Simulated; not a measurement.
# NiPt (R-3m): notebook

One crystal, NiPt, is run at these levels: LDA; tasks: single point, equation of state.

All numbers are computed with an electronic-structure code; they aren't measurements. Logs are shortened: lines on timing, memory, paths and dates and some standing lists are left out, and cuts for length are marked.

## 1. The crystal as given

Symmetry: R-3m, No. 166, trigonal system. Conventional cell: a = 2.707 Å, b = 2.707 Å, c = 12.689 Å, α = 90.00°, β = 90.00°, γ = 120.00°. Pt (site symmetry -3m) has 6 Ni at 2.63 Å and 6 Pt at 2.71 Å as nearest neighbours. Ni (site symmetry -3m) is surrounded by 6 Pt at 2.63 Å and 6 Ni at 2.71 Å.

The cell comes from a database or a generator and needn't be the stable form of this composition.

## 2. Single point, LDA, collinear spin, ferromagnetic start, 12.62 Å³/atom (volume scaled by 0.94)

Contents of input.yaml:

```yaml
crystal:
  lattice:
    - [1.3259676024, 0.7655477522, 4.143301828]
    - [-1.3259676024, 0.7655477522, 4.143301828]
    - [0.0, -1.5310955044, 4.143301828]
  atoms:
    - { symbol: Pt, position: [0.5, 0.5, 0.5] }
    - { symbol: Ni, position: [0.0, 0.0, 0.0], spin: 1.0 }
kpoints:
  mp_grid: { grid: [11, 11, 11] }
scf:
  occupations: { method: fermi_dirac, width: 0.05 }
hamiltonian:
  xc: lda
  pseudopotentials: { kind: all_electron, lapw: { basis_error: 0.001 } }
magnetization:
  spin_polarized: true
output:
  forces: true
  stress: true
  eigenvalues: true
```

Potentials or basis: all-electron LAPW, scalar-relativistic.

Launch:

```sh
$ dft run input.yaml --threads 2 --pin off --max-ram 6144MiB --backend cpu --events-out ev --progress --plain --runs-dir out
```

The log of the run:

```text
Warning: RAYON_NUM_THREADS=2 ignored (pool sized by the plan → 2); use --threads N
LAPW: plane waves up to 8.927 Å⁻¹, error target 1.0e-3 eV per atom; small_component_spin mean_spin; Ni in spheres of 1.256 Å, 18 of its electrons in bands, Dirac shells []; Pt in spheres of 1.320 Å, 42 of its electrons in bands, Dirac shells [] (how accurate: hamiltonian.pseudopotentials.lapw.basis_error, Limitations)
Engine: dft, aarch64-unknown-linux-gnu
Pseudopotentials: kind: all_electron
Pseudopotential: Pt, LAPW, valence charge 42, lapw/all_electron/scalar/gaussian/Pt, Koelling and Harmon's equation, gaussian nucleus
Pseudopotential: Ni, LAPW, valence charge 18, lapw/all_electron/scalar/gaussian/Ni, Koelling and Harmon's equation, gaussian nucleus
Functional definition: SPW92
  exchange = slater_x
  correlation = pw_c
Crystal: 2 atoms, lattice volume = 25.235 Å³
Basis set: ecut = 303.5909540195514 eV, 299 PW (Γ), FFT grids on a1−a3, a2−a3, a3, exchange–correlation at level 2
Bands: 37, of which v1, the nominal top of the filled ones, is band 30 counted from 1 (29 counted from 0)
Symmetry: 12 space group operations
Space group: R-3m (ITA 166), of the structure as read, at distance tolerance 2.9e-5 Å
Magnetic group: BNS 166.97 (UNI 1327), of the structure as read, at distance tolerance 2.9e-5 Å
k-points: 146 of 1331
Non-local potential: Pt, projectors of the file, none
Non-local potential: Ni, projectors of the file, none
Initial density: superposition of atomic densities (chi_scale 0.1, normalization cell)
Starting moments: Σ|m| = 1 μB on 1 of 2 sites
Initial wavefunctions: plane waves of lowest kinetic energy (no species holds an atomic orbital)
Functional: x = slater, c = lda
iter 1 solved again at ethr=1.07e-2 eV; its pass at ethr=1.00e-1 eV (dr2=6.42e0 eV) is discarded
SCF iter   1: F=—  HF=-541997.437448 eV  |F-HF|=—  |Δ(HF+E_count)|=         —  Δρ=7.05e-2 (↑3.78e-2 ↓7.05e-2)  dr2=6.42e0  dr2_m=1.96e-1  M=0.133 μB ∫|m|=0.152 μB  β_m=0.30  ethr=1.07e-2  ⟨swp⟩=2.0  Hψ=68925  notcnv=0
Mixer restart at iter 1: flushing history
preconditioner: auto → Kerker (q_TF=auto, 3.152 Å⁻¹)  [metal: Δε(μ)=0.005 eV  Ē_g=12.624 eV  σ=0.050 eV  W_gap=0.02  n_scr=16 (ndim 8)  ℏωp=33.1 eV  f_vac=0.000  D(μ)=1.86/eV (n_scr^D=22)]
spin=Collinear: Kerker preconditioning applied to the charge; magnetization (m = ρ↑ − ρ↓) channel mixes plain (no charge-response kernel on spin).
iter 2 solved again at ethr=1.16e-4 eV; its pass at ethr=1.07e-2 eV (dr2=6.98e-2 eV) is discarded
SCF iter   2: F=—  HF=-541996.412784 eV  |F-HF|=—  |Δ(HF+E_count)|=    1.02e0  Δρ=1.06e-2 (↑4.97e-3 ↓1.06e-2)  dr2=6.97e-2  dr2_m=5.98e-3  M=0.853 μB ∫|m|=0.884 μB  β_m=0.28  ethr=1.16e-4  ⟨swp⟩=2.1  Hψ=55106  notcnv=0
SCF iter   3: F=—  HF=-541996.246249 eV  |F-HF|=—  |Δ(HF+E_count)|=         —  Δρ=2.15e-2 (↑8.01e-3 ↓2.15e-2)  dr2=5.49e-1  dr2_m=2.02e-2  M=0.568 μB ∫|m|=0.595 μB  β_m=0.33  ethr=1.16e-4  ⟨swp⟩=2.0  Hψ=32897  notcnv=0
the basis was enlarged: its passes take 1.7 MiB over the memory plan, 2 of 2 planned eigensolver slots
SCF iter   4: F=—  HF=-541996.204119 eV  |F-HF|=—  |Δ(HF+E_count)|=   4.21e-2  Δρ=1.10e-2 (↑4.80e-3 ↓1.10e-2)  dr2=1.99e-1  dr2_m=2.55e-3  M=0.704 μB ∫|m|=0.739 μB  β_m=0.38  ethr=1.16e-4  ⟨swp⟩=2.0  Hψ=31253  notcnv=0
SCF iter   5: F=—  HF=-541996.182443 eV  |F-HF|=—  |Δ(HF+E_count)|=   2.17e-2  Δρ=4.71e-3 (↑4.71e-3 ↓4.60e-3)  dr2=3.51e-2  dr2_m=2.50e-3  M=0.835 μB ∫|m|=0.879 μB  β_m=0.69  ethr=1.16e-4  ⟨swp⟩=2.0  Hψ=31094  notcnv=0
SCF iter   6: F=—  HF=-541996.200711 eV  |F-HF|=—  |Δ(HF+E_count)|=   1.83e-2  Δρ=2.76e-3 (↑2.08e-3 ↓2.76e-3)  dr2=1.02e-2  dr2_m=4.64e-4  M=0.892 μB ∫|m|=0.947 μB  β_m=0.57  ethr=5.85e-5  ⟨swp⟩=2.0  Hψ=31013  notcnv=0
SCF iter   7: F=—  HF=-541996.177038 eV  |F-HF|=—  |Δ(HF+E_count)|=   2.37e-2  Δρ=1.69e-3 (↑7.72e-4 ↓1.69e-3)  dr2=2.64e-3  dr2_m=2.11e-4  M=0.930 μB ∫|m|=0.993 μB  β_m=0.55  ethr=1.70e-5  ⟨swp⟩=2.0  Hψ=31147  notcnv=0
SCF iter   8: F=—  HF=-541996.175804 eV  |F-HF|=—  |Δ(HF+E_count)|=   1.23e-3  Δρ=6.38e-4 (↑4.63e-4 ↓6.38e-4)  dr2=2.73e-4  dr2_m=5.23e-5  M=0.943 μB ∫|m|=1.009 μB  β_m=0.70  ethr=4.41e-6  ⟨swp⟩=2.0  Hψ=31096  notcnv=0
SCF iter   9: F=—  HF=-541996.175720 eV  |F-HF|=—  |Δ(HF+E_count)|=   8.42e-5  Δρ=2.27e-4 (↑2.02e-4 ↓2.27e-4)  dr2=1.10e-4  dr2_m=3.25e-6  M=0.943 μB ∫|m|=1.008 μB  β_m=0.85  ethr=4.55e-7  ⟨swp⟩=2.0  Hψ=31086  notcnv=0
SCF iter  10: F=—  HF=-541996.175704 eV  |F-HF|=—  |Δ(HF+E_count)|=   1.61e-5  Δρ=7.76e-5 (↑7.26e-5 ↓7.76e-5)  dr2=5.18e-6  dr2_m=9.31e-7  M=0.945 μB ∫|m|=1.011 μB  β_m=0.83  ethr=1.83e-7  ⟨swp⟩=2.0  Hψ=31086  notcnv=0
SCF iter  11: F=—  HF=-541996.175704 eV  |F-HF|=—  |Δ(HF+E_count)|=   4.15e-7  Δρ=3.38e-5 (↑1.48e-5 ↓3.38e-5)  dr2=1.15e-6  dr2_m=2.70e-8  M=0.945 μB ∫|m|=1.011 μB  β_m=0.64  ethr=8.64e-9  ⟨swp⟩=2.0  Hψ=31086  notcnv=0
SCF iter  12: F=—  HF=-541996.175703 eV  |F-HF|=—  |Δ(HF+E_count)|=   1.27e-6  Δρ=8.12e-6 (↑8.10e-6 ↓8.12e-6)  dr2=6.88e-8  dr2_m=3.54e-9  M=0.945 μB ∫|m|=1.010 μB  β_m=0.82  ethr=1.92e-9  ⟨swp⟩=2.0  Hψ=31086  notcnv=0
SCF iter  13: F=—  HF=-541996.175702 eV  |F-HF|=—  |Δ(HF+E_count)|=   1.73e-8  Δρ=3.53e-6 (↑2.21e-6 ↓3.53e-6)  dr2=1.27e-8  dr2_m=2.51e-10  M=0.945 μB ∫|m|=1.010 μB  β_m=0.89  ethr=1.15e-10  ⟨swp⟩=2.0  Hψ=31086  notcnv=0
SCF iter  14: F=-541996.175702 eV  HF=-541996.175702 eV  |F-HF|=4.66e-10  |Δ(HF+E_count)|=   1.16e-9  Δρ=5.32e-7 (↑5.32e-7 ↓5.20e-7)  dr2=3.28e-10  dr2_m=1.59e-13  M=0.945 μB ∫|m|=1.010 μB  ethr=2.11e-11  ⟨swp⟩=2.0  Hψ=31086  notcnv=0
SCF 1 converged in 14 iterations: F = -541996.175702 eV  dr2 = 3.28e-10
SCF converged after 14 iterations
Magnetization: 0.9451 μB (30.4725 up, 29.5275 down)
Absolute magnetization: 1.0102 μB (∫|ρ↑−ρ↓|)
Spin contamination: 0.0090 ħ² per cell (⟨S²⟩ above its minimum at these occupations)
Per-site moments (μB) at R_I (Å): [(0.23715175574916714, 1.3196191599260656), (0.7314971526801557, 1.2564225235971211)]
Free energy (F): -541996.175702 eV
Harris-Foulkes:  -541996.175702 eV  (|F-HF|=4.66e-10)
Internal energy: -541996.149471 eV  (E = F + TS)
E sigma→0 (E₀):  -541996.162587 eV
Entropy (-TS):   -0.026232 eV (-13.116 meV/atom)
Fermi energy:    25.011044 eV
--- Per-component energies (eV) ---
  E_band       = -3638.799805
  E_kinetic    = 610379.757068
  E_xc         = -11078.178810
  E_electrostatic = -1141297.727728  (all electrons and nuclei)
  E_smearing   = -0.026232  (= −TS)
  E_closure    = 0.000000  (closes the sum)
  E_atoms      = -541980.285782  (free atoms, spherical and without spin; not in F)
  Σ components = -541996.175702   (vs F -541996.175702, Δ=0.00e0)
  Basis errors (estimates in eV, not in F): energy 2.4e-4 per atom: plane waves 2.1e-4 (1.1e-4 summed), levels above the bands 3.9e-146, relativity 7.1e-9, radial functions 3.1e-5, core shells 4.9e-7; eigenvalues (radial functions only) 1.8e-6; not estimated: angular momenta, meshes, grids; target (lapw.basis_error) 1.0e-3; muffin-tin radii Ni 1.256 Å, Pt 1.320 Å
--- Forces (eV/Å), atoms counted from 1 ---
  atom   1  Pt     0.00000000     0.00000000     0.00000000
  atom   2  Ni    -0.00000000     0.00000000    -0.00000000
  max |Σ_I F_I| component: 1.58e-30 eV/Å
--- Stress (GPa, compression-positive) ---
        2.090206       0.000000      -0.000000
        0.000000       2.090206      -0.000000
       -0.000000      -0.000000       0.453868
  P = ⅓ Tr σ = 1.5448 GPa (15.448 kbar)
--- Band table (eV; the first three rows and the last of 292) ---
  k-point 0 ↑: bands = ["-278.2676", "-278.2676", "-278.2600", "-278.2282", "-278.2282", "-77.6633", "-73.9962", "-42.5053", "-42.4890", "-42.4662", "-42.4662", "-42.4646", "-42.4523", "-42.4523", "-38.5889", "-38.3868", "-38.3868", "-28.0875", "-27.8800", "-27.8800", "14.6599", "18.0982", "20.7594", "20.7594", "22.1891", "22.1891", "22.4892", "23.6568", "23.6568", "24.8018", "24.8018", "24.8625", "31.8199", "40.2835", "43.7251", "44.7206", "44.7206"]
  k-point 1 ↑: bands = ["-278.2676", "-278.2676", "-278.2600", "-278.2282", "-278.2282", "-77.6625", "-73.9928", "-42.5051", "-42.4895", "-42.4664", "-42.4662", "-42.4645", "-42.4523", "-42.4522", "-38.5879", "-38.3935", "-38.3885", "-28.0818", "-27.9277", "-27.8915", "14.9921", "18.3172", "20.5753", "21.0048", "21.9175", "22.2382", "22.5501", "23.4619", "23.5753", "23.6924", "24.7119", "26.5562", "31.8820", "40.7746", "42.9631", "43.8165", "44.4170"]
  k-point 2 ↑: bands = ["-278.2676", "-278.2676", "-278.2600", "-278.2282", "-278.2282", "-77.6604", "-73.9839", "-42.5044", "-42.4908", "-42.4669", "-42.4663", "-42.4640", "-42.4524", "-42.4519", "-38.5852", "-38.4114", "-38.3930", "-28.0663", "-28.0545", "-27.9223", "15.9078", "18.8597", "20.2392", "21.1224", "21.6679", "22.3904", "22.6121", "22.7921", "23.4055", "23.8131", "24.4777", "28.2635", "32.2395", "39.3135", "42.2744", "43.4967", "43.6251"]
  k-point 145 ↓: bands = ["-278.2435", "-278.2435", "-278.2313", "-278.2037", "-278.2037", "-76.7858", "-73.8581", "-42.4691", "-42.4576", "-42.4282", "-42.4278", "-42.4277", "-42.4174", "-42.4173", "-37.7294", "-37.5491", "-37.5438", "-27.9090", "-27.7819", "-27.7458", "16.2473", "18.6933", "20.7409", "20.8567", "21.3743", "22.6212", "23.5091", "23.6118", "23.7702", "23.9157", "24.4478", "24.6998", "38.7423", "41.2672", "41.6551", "44.3515", "45.1294"]
```

Wall time 57 s (2 threads of Arm Neoverse V2, shared host); peak memory 0.97 GiB.

Results:

| Property | Result |
| --- | --- |
| Free energy | -541996.1757 eV |
| Pressure | 1.5 GPa |
| Band gap on the k mesh | none (metal or under the smearing width) |
| Net moment | 0.95 μB per cell |
| Absolute moment | 1.01 μB per cell |
| Site moments | Pt +0.24; Ni +0.73 μB |

## 3. Single point, LDA, collinear spin, ferromagnetic start, 12.89 Å³/atom (volume scaled by 0.96)

input.yaml: that of step 2 with these lines changed.

```diff
@@ -2,5 +2,5 @@
   lattice:
-    - [1.3259676024, 0.7655477522, 4.143301828]
-    - [-1.3259676024, 0.7655477522, 4.143301828]
-    - [0.0, -1.5310955044, 4.143301828]
+    - [1.3353057101, 0.7709391112, 4.1724809712]
+    - [-1.3353057101, 0.7709391112, 4.1724809712]
+    - [0.0, -1.5418782223, 4.1724809712]
   atoms:
```

Potentials or basis: all-electron LAPW, scalar-relativistic.

Launch:

```sh
$ dft run input.yaml --threads 2 --pin off --max-ram 6144MiB --backend cpu --events-out ev --progress --plain --runs-dir out
```

Run time: 60 s. Hardware: 2 threads of Arm Neoverse V2, shared host; peak memory 0.97 GiB.

It converged, with:

```
Free energy            : -541996.1713 eV
Pressure               : -4.0 GPa
Band gap on the k mesh : none (metal or under the smearing width)
Net moment             : 0.97 μB per cell
Absolute moment        : 1.04 μB per cell
Site moments           : Pt +0.24; Ni +0.75 μB
```

## 4. Single point, LDA, collinear spin, ferromagnetic start, 13.15 Å³/atom (volume scaled by 0.98)

input.yaml: that of step 3 with these lines changed.

```diff
@@ -2,5 +2,5 @@
   lattice:
-    - [1.3353057101, 0.7709391112, 4.1724809712]
-    - [-1.3353057101, 0.7709391112, 4.1724809712]
-    - [0.0, -1.5418782223, 4.1724809712]
+    - [1.344515006, 0.7762561006, 4.2012576114]
+    - [-1.344515006, 0.7762561006, 4.2012576114]
+    - [0.0, -1.5525122013, 4.2012576114]
   atoms:
```

Launch:

```sh
$ dft run input.yaml --threads 2 --pin off --max-ram 6144MiB --backend cpu --events-out ev --progress --plain --runs-dir out
```

It took 57 s on 2 threads of Arm Neoverse V2, shared host; peak memory 0.96 GiB.

The run converged. Its results:

| Property | Result |
| --- | --- |
| Free energy | -541996.1493 eV |
| Pressure | -9.0 GPa |
| Band gap on the k mesh | none (metal or under the smearing width) |
| Net moment | 0.99 μB per cell |
| Absolute moment | 1.06 μB per cell |
| Site moments | Pt +0.24; Ni +0.77 μB |

## 5. Single point, LDA, collinear spin, ferromagnetic start, 13.42 Å³/atom

input.yaml: that of step 4 with these lines changed.

```diff
@@ -2,5 +2,5 @@
   lattice:
-    - [1.344515006, 0.7762561006, 4.2012576114]
-    - [-1.344515006, 0.7762561006, 4.2012576114]
-    - [0.0, -1.5525122013, 4.2012576114]
+    - [1.3535998424, 0.7815012334, 4.2296453483]
+    - [-1.3535998424, 0.7815012334, 4.2296453483]
+    - [0.0, -1.5630024668, 4.2296453483]
   atoms:
```

Launch:

```sh
$ dft run input.yaml --threads 2 --pin off --max-ram 6144MiB --backend cpu --events-out ev --progress --plain --runs-dir out
```

Wall time 54 s (2 threads of Arm Neoverse V2, shared host); peak memory 0.96 GiB.

It converged, with:

```
Free energy            : -541996.1118 eV
Pressure               : -13.3 GPa
Band gap on the k mesh : none (metal or under the smearing width)
Net moment             : 1.00 μB per cell
Absolute moment        : 1.08 μB per cell
Site moments           : Pt +0.24; Ni +0.78 μB
```

## 6. Single point, LDA, collinear spin, ferromagnetic start, 13.69 Å³/atom (volume scaled by 1.02)

input.yaml: that of step 5 with these lines changed.

```diff
@@ -2,5 +2,5 @@
   lattice:
-    - [1.3535998424, 0.7815012334, 4.2296453483]
-    - [-1.3535998424, 0.7815012334, 4.2296453483]
-    - [0.0, -1.5630024668, 4.2296453483]
+    - [1.362564341, 0.7866768891, 4.257657061]
+    - [-1.362564341, 0.7866768891, 4.257657061]
+    - [0.0, -1.5733537782, 4.257657061]
   atoms:
```

Potentials or basis: all-electron LAPW, scalar-relativistic.

Launch:

```sh
$ dft run input.yaml --threads 2 --pin off --max-ram 6144MiB --backend cpu --events-out ev --progress --plain --runs-dir out
```

Wall time 54 s (2 threads of Arm Neoverse V2, shared host); peak memory 0.96 GiB.

Results (log left out):

```yaml
Free_energy: -541996.0607 eV
Pressure: -17.1 GPa
Band_gap_on_the_k_mesh: none (metal or under the smearing width)
Net_moment: 1.01 μB per cell
Absolute_moment: 1.09 μB per cell
Site_moments: Pt +0.24; Ni +0.80 μB
```

## 7. Single point, LDA, collinear spin, ferromagnetic start, 13.96 Å³/atom (volume scaled by 1.04)

input.yaml: that of step 6 with these lines changed.

```diff
@@ -2,5 +2,5 @@
   lattice:
-    - [1.362564341, 0.7866768891, 4.257657061]
-    - [-1.362564341, 0.7866768891, 4.257657061]
-    - [0.0, -1.5733537782, 4.257657061]
+    - [1.3714124093, 0.7917853237, 4.2853049595]
+    - [-1.3714124093, 0.7917853237, 4.2853049595]
+    - [0.0, -1.5835706474, 4.2853049595]
   atoms:
```

Launch:

```sh
$ dft run input.yaml --threads 2 --pin off --max-ram 6144MiB --backend cpu --events-out ev --progress --plain --runs-dir out
```

It took 57 s on 2 threads of Arm Neoverse V2, shared host; peak memory 0.96 GiB.

Results (log left out):

```yaml
Free_energy: -541995.9977 eV
Pressure: -20.4 GPa
Band_gap_on_the_k_mesh: none (metal or under the smearing width)
Net_moment: 1.02 μB per cell
Absolute_moment: 1.10 μB per cell
Site_moments: Pt +0.24; Ni +0.81 μB
```

## 8. Single point, LDA, collinear spin, ferromagnetic start, 14.23 Å³/atom (volume scaled by 1.06)

input.yaml: that of step 7 with these lines changed.

```diff
@@ -2,5 +2,5 @@
   lattice:
-    - [1.3714124093, 0.7917853237, 4.2853049595]
-    - [-1.3714124093, 0.7917853237, 4.2853049595]
-    - [0.0, -1.5835706474, 4.2853049595]
+    - [1.3801477557, 0.7968286783, 4.3126006314]
+    - [-1.3801477557, 0.7968286783, 4.3126006314]
+    - [0.0, -1.5936573566, 4.3126006314]
   atoms:
```

Launch:

```sh
$ dft run input.yaml --threads 2 --pin off --max-ram 6144MiB --backend cpu --events-out ev --progress --plain --runs-dir out
```

It took 56 s on 2 threads of Arm Neoverse V2, shared host; peak memory 0.95 GiB.

The run converged. Its results:

```yaml
Free_energy: -541995.9242 eV
Pressure: -23.3 GPa
Band_gap_on_the_k_mesh: none (metal or under the smearing width)
Net_moment: 1.03 μB per cell
Absolute_moment: 1.11 μB per cell
Site_moments: Pt +0.24; Ni +0.82 μB
```

## 9. Equation of state, LDA, collinear spin, ferromagnetic start

Potentials or basis: all-electron LAPW, scalar-relativistic.

No new run: the results of the series are fitted here.

Results:

| Item | Value |
| --- | --- |
| Equilibrium volume | 12.69 Å³/atom |
| Bulk modulus at fixed shape and positions | 273 GPa |
| Pressure derivative of the bulk modulus | 5.1 |

Energy against volume, from the lowest point:
```tsv
volume (Å³/atom)	energy (meV/atom)
12.617	0.00
12.886	2.21
13.154	13.21
13.423	31.95
13.691	57.51
13.960	89.02
14.228	125.75
```

Caveat: the cell was scaled at fixed shape and fractional positions, which overstates the stiffness of a crystal with free parameters, most of all of layers and chains.
